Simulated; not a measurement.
FeSb₃: competing structures

These are results of DFT PBE, scalar-relativistic, plane waves, PAW, not measurements. Settings: cutoff 420 eV, Γ-centred meshes no coarser than 0.19 Å⁻¹ for metals and 0.3 Å⁻¹ for insulators (2π included), Gaussian smearing.

All energies are static (0 K, no zero-point motion). The comparison covers the computed candidates alone. For metals, differences of a few meV/atom aren't resolved. Spin–orbit coupling is left out. Magnetic atoms first started from parallel or listed moments, and other orders weren't tried. The functional can misorder magnetic and non-magnetic phases.

```
#       started from      space group  atoms  V (Å³/atom)  ΔE (meV/atom)  gap on mesh (eV)  net m per atom / largest site m (μB)
1      database cell   Im-3 (No. 204)     16         24.2              0              0.00                           0.25 / 1.00
2           A15 type  Pm-3n (No. 223)      8         23.7            624              0.00                           0.65 / 2.91
3  Cu3Au (L1_2) type  Pm-3m (No. 221)      4         24.0            633              0.00                           0.69 / 2.96
```

The lowest structure: Space group Im-3 (No. 204), cubic, a = 9.183 Å. Fe is coordinated by 6 Sb at 2.55 Å; around Sb lie 2 Fe at 2.55 Å and 1 Sb at 2.93 Å (next Sb at 3.10 Å). Its energy against the elements is -0.02 eV/atom. Energies over the elements count from the lowest elemental structures computed at the same level, with no empirical corrections.

```cif
data_structure
_symmetry_space_group_name_H-M 'Im-3'
_symmetry_Int_Tables_number 204
_cell_length_a 9.1830
_cell_length_b 9.1830
_cell_length_c 9.1830
_cell_angle_alpha 90.000
_cell_angle_beta 90.000
_cell_angle_gamma 90.000
_cell_volume 774.39
loop_
_atom_site_label
_atom_site_type_symbol
_atom_site_symmetry_multiplicity
_atom_site_Wyckoff_symbol
_atom_site_fract_x
_atom_site_fract_y
_atom_site_fract_z
_atom_site_occupancy
Fe1 Fe 8 c 0.25000 0.25000 0.25000 1
Sb1 Sb 24 g 0.16872 0.50000 0.34059 1
```

The second: Space group Pm-3n (No. 223), cubic, a = 5.746 Å. Fe has 12 Sb at 3.21 Å; around Sb lie 2 Sb at 2.87 Å, 4 Fe at 3.21 Å and 8 Sb at 3.52 Å.

Time and hardware: 7 of the runs behind this took 12 s to 9.4 min of wall time each (median 2.3 min), on 1 to 4 threads of various Arm Neoverse and Intel Xeon processors (where recorded). Launch command of the longest: `dft run input.yaml --threads 1 --pin off --max-ram 2560MiB --backend cpu --events-out ev --progress --plain --runs-dir out`. Some hosts were shared, and the program was a development build.
